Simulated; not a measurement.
**Substitutions in Ti**

Method: DFT PBEsol, scalar-relativistic, plane waves, PAW. Run with 420 eV cutoff, 18×18×18 k-mesh, Gaussian smearing of 0.10 eV, no spin polarisation.

The relaxed crystal:

```xyz
1
Lattice="-1.6051 1.6051 1.6051 1.6051 -1.6051 1.6051 1.6051 1.6051 -1.6051" Properties=species:S:1:pos:R:3 pbc="T T T"
Ti    0.0000    0.0000    0.0000
```

Each substitution replaces an element on all its sites; cell and atoms are then relaxed within the symmetry of the start. The crystals needn't be the stable forms of their compositions. Lengths are those of the primitive cell. Mesh and smearing follow each crystal's size and gap, and collinear spin was kept, from parallel moments, in Mn alone; the others ran without spin polarisation.

Energies of formation count from the elements' standard states in the same functional (gases as molecules, bromine and mercury as crystals, carbon as graphite, phosphorus as black phosphorus), at zero temperature and without zero-point motion.

Spin-orbit coupling is left out, which matters for the bands and energies of heavy elements.

```
change formula V (Å³/atom) a (Å) b (Å) c (Å) gap (eV) space group  ΔH_f (eV/atom) moment (μB/cell)
  none Ti        16.54  2.780  2.780  2.780     metal Im-3m (229)           0.104              0.00
 Ti→Mn Mn        10.46  2.387  2.387  2.387     metal Im-3m (229)           0.171             -0.63
 Ti→Si Si        14.24  2.645  2.645  2.645     metal Im-3m (229)           0.391              0.00
 Ti→Pb Pb        29.88  3.386  3.386  3.386     metal Im-3m (229)           0.037              0.00
  Ti→V        V        12.95  2.562  2.562  2.562     metal Im-3m (229)           0.000              0.00
 Ti→Ru Ru        13.75  2.614  2.614  2.614     metal Im-3m (229)           0.669              0.00
```

Run times: 12 of the runs behind this took 0.85 to 70 s of wall time each (median 6.6 s), on 1 to 8 threads of various Arm Neoverse processors (where recorded). Some hosts were shared with other jobs. The program was a development build.
